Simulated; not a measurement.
Crystal: NaFeO2.

```
Fe Na O
1.0
     1.50900    0.87122    5.33705
    -1.50900    0.87122    5.33705
     0.00000   -1.74245    5.33705
Fe Na O
1 1 2
Direct
  0.50000 0.50000 0.50000
  0.00000 0.00000 0.00000
  0.23486 0.23486 0.23486
  0.76514 0.76514 0.76514
```

The cell is a database's computed one.

Base run:

| Quantity | Value |
| --- | --- |
| Program | unnamed code |
| Functional | PBEsol |
| Potentials or basis | all-electron LAPW, scalar-relativistic |
| Cutoff | 357 eV (chosen from the basis error) |
| Basis error allowed | 0.002 eV/atom |
| k mesh | 10 × 10 × 10 |
| Occupations | fermi-dirac, width 0.05 eV |
| Spin | collinear spin, ferromagnetic start |
| Starting moments | [3.0, 0.0, 0.0, 0.0] μB |

Its results: band gap on the k mesh none (metal or under the smearing width); pressure -0.7 GPa; net moment 4.79 μB per cell; site moments Fe +3.92; Na +0.01; O +0.35 μB; largest force 0.098 eV/Å.

Question: The run is repeated on the same cell with these changes: hubbard terms from none to Fe d U = 6 eV. What comes out?

Answer: Band gap on the k mesh 2.03 eV, indirect (least direct gap 2.20 eV); pressure 2.3 GPa; net moment 5.00 μB per cell; site moments Fe +4.21; Na +0.01; O +0.29 μB; largest force 0.024 eV/Å.

The U term pushes filled and empty states of the shell apart.

Caveats: a cell with one magnetic atom can't hold antiferromagnetic order, which such compounds often take; the density of states is complete only up to the lowest level of the last band computed; semilocal functionals often make such compounds metallic where correlation or magnetic order opens a gap, which also shifts bond lengths (some runs); the magnetic state may not be the lowest (some runs); U is the effective U less J, on atomic orbitals that reach past the spheres (some runs).

A k mesh can miss the band edges.

Of two timed runs behind this (inputs of 4 atoms), the shorter needed 98 s of wall time and the longer 2.1 min, on 4 threads of Intel Xeon at 2.5 GHz (Skylake/Cascade Lake). Launch command: `dft run input.yaml --threads 4 --pin off --max-ram 12288MiB --backend cpu --events-out ev --progress --plain --runs-dir out`. The hosts were shared with other jobs. The program was a development build.
